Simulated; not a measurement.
# HfO2: a single-point run

Wanted: a converged single-point run for HfO2, and a check of what comes out. The structure is shown as the input types it.

Computed with an electronic-structure code (density functional or hybrid calculation with the settings of its input, plane waves (as first typed), unless a step's input says otherwise).

## (1) The starting structure

The structure is tetragonal, space group P4_2/mnm (No. 136). The conventional cell has a = 4.838 Å, b = 4.838 Å, c = 3.220 Å, α = 90.00°, β = 90.00°, γ = 90.00°. Around Hf (site symmetry mmm) lie 6 O at 2.09 Å. Around O (site symmetry m2m) lie 3 Hf at 2.09 Å.

Structure file:

```xyz
6
Lattice="4.8383 0.0000 0.0000 0.0000 4.8383 0.0000 0.0000 0.0000 3.2200" Properties=species:S:1:pos:R:3 pbc="T T T"
Hf    0.0000    0.0000    0.0000
Hf    2.4191    2.4191    1.6100
O     0.9432    3.8951    1.6100
O     1.4759    1.4759    0.0000
O     3.3624    3.3624    0.0000
O     3.8951    0.9432    1.6100
```

## (2) Running it

Contents of input.yaml:

```yaml
crystal:
  lattice:
    - [4.8382983968, 0.0, 0.0]
    - [0.0, 4.8382983968, 0.0]
    - [0.0, 0.0, 3.2199930757]
  atoms:
    - { symbol: Hf, position: [0.0, 0.0, 0.0] }
    - { symbol: Hf, position: [0.5, 0.5, 0.5] }
    - { symbol: O, position: [0.1949543471, 0.8050456529, 0.5] }
    - { symbol: O, position: [0.3050456529, 0.3050456529, 0.0] }
    - { symbol: O, position: [0.6949543471, 0.6949543471, 0.0] }
    - { symbol: O, position: [0.8050456529, 0.1949543471, 0.5] }
kpoints:
  mp_grid: { grid: [4, 4, 6] }
hamiltonian:
  xc: pbesol
scf:
  occupations: { method: fixed }
  n_extra_bands: 5
  convergence: { dr2_threshold: 1.0 }
  max_iter: 89
output:
  forces: true
  stress: true
  eigenvalues: true
```

Command:

```
$ dft run input.yaml --threads 4 --pin off --max-ram 4608MiB --backend cpu --events-out ev --progress --plain --runs-dir out
```

What happens when this is run?

The run converged and reported no error, with warnings (force scf threshold loose, stress scf threshold loose). Its log warns: «scf.convergence.dr2_threshold = 1e0 eV is looser than this run's default, which is 1e-7 eV or tighter. The error in the forces grows as the threshold's square root ...»

The threshold asked is loose, but the program put off the close and ended at dr2 = 5.5e-7, so little accuracy was lost here.

The test: delete scf.convergence.dr2_threshold (the default then holds).

Of two timed runs behind this (inputs of 6 atoms), the shorter needed 2.7 s of wall time and the longer 3 s, on 4 threads of Arm Neoverse N1. Among them: PBEsol single point, 2.7 s. The hosts were shared with other jobs. The program was a development build.
